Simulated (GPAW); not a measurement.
Runs of GPAW 26.7.0 on TlCl. It takes space group Pm-3m (No. 221, cubic). Conventional cell: a = 3.834 Å, b = 3.834 Å, c = 3.834 Å, α = 90.00°, β = 90.00°, γ = 90.00°. Tl (site symmetry m-3m) has 8 Cl at 3.32 Å as nearest neighbours. Cl (site symmetry m-3m) has 8 Tl at 3.32 Å as nearest neighbours. 

```tsv
task	level	potentials or basis	spin	cell	k mesh	cutoff (eV)	smearing	optimizer	fmax	max steps	convergence	kernel	gap on the mesh (eV)	pressure (GPa)	relaxed volume (Å³/atom)
relaxation of cell and atoms	revPBE+D3(BJ)	the program's PAW data sets (release 1.2.1) made for this functional, pw	off	relaxed	7 × 7 × 7	600	fermi-dirac 0.05 eV	FIRE	0.02 eV/Å	60	density=1e-05 forces=0.0001	-	2.70	-0.1	30.46
relaxation of cell and atoms	PBEsol	PAW data sets generated in the run's folder for this functional, pw	off	relaxed	7 × 7 × 7	600	fermi-dirac 0.05 eV	LBFGS	0.02 eV/Å	100	density=1e-05 forces=0.0001	-	(a)	0.0	(b)
relaxation of cell and atoms	revPBE+D4	the program's PAW data sets (release 1.2.1) made for this functional, pw	off	relaxed	7 × 7 × 7	600	fermi-dirac 0.05 eV	FIRE	0.05 eV/Å	40	density=1e-05 forces=0.0001	-	2.72	0.1	30.97
band structure	PBEsol	PAW data sets generated in the run's folder for this functional, pw	SOC, no magnetisation	as given	5 × 5 × 5	600	fermi-dirac 0.05 eV	-	-	-	-	-	-	-1.5	-
```

**Question.** Fill in the values left out.

**Answer.** (a) 2.30; (b) 26.62.

Caveats: the real-space grid changes only in steps as the cell moves (some runs); spin-orbit coupling is left out, which as a rule narrows the gap of such compounds by several tenths of an eV (some runs); an odd mesh through Γ misses points on the zone boundary, where band edges often lie (some runs); spin-orbit coupling was added after a scalar SCF, so levels and gaps hold it while energy, forces, pressure and moments don't (some runs); this program's spin-orbit splittings come out too wide for heavy elements (some runs).

A k mesh can miss the band edges, and rows without SOC leave out spin-orbit coupling on Tl.

Runs at the PBE level aren't shown here.

Wall-clock times with 2 atoms in the input: PBEsol cell relaxation, 58 s; PBEsol band structure, 76 s; revPBE+D3(BJ) cell relaxation, 3 min; revPBE+D4 cell relaxation, 3.8 min. They ran on one thread of Intel Xeon at 2.7 GHz. This isn't a like-for-like benchmark. The hosts were shared with other jobs.
